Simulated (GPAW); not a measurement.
The system is CrSBr.

```
CELL_PARAMETERS angstrom
3.54046 0.00000 0.00000
0.00000 4.75547 0.00000
0.00000 0.00000 8.39404
ATOMIC_POSITIONS crystal
Br 0.50000 0.50000 0.33404
Br 0.00000 0.00000 0.66596
Cr 0.00000 0.50000 0.12126
Cr 0.50000 0.00000 0.87874
S 0.00000 0.00000 0.07050
S 0.50000 0.50000 0.92950
```

The cell is a database's computed one.

Program: GPAW 26.7.0. Alike in all runs: task single point; potentials or basis GPAW PAW data sets (gpaw-data 1.2.1), pw; spin collinear, ferromagnetic start; cell as given; k mesh 6 × 5 × 3; cutoff (eV) 600; smearing fermi-dirac 0.05 eV.

**Question.** Order these runs on this cell by their pressure, lowest first.
A. level PBE+U; U Cr d U = 2 eV
B. level PBE+U; U Cr d U = 4 eV
C. level PBE

**Answer.** C (0.4 GPa), A (2.4 GPa), B (4.3 GPa).

Caveats: only a ferromagnetic start was run, and an antiferromagnetic order may lie lower in energy.

Wall time of the runs with 6 atoms in the input: PBE single point, 3.6 min; PBE+U single point (2 runs), 3.7 to 4.1 min each. They ran on one thread of Arm Neoverse V1. This isn't a like-for-like benchmark. The hosts were shared, so the times are rough.
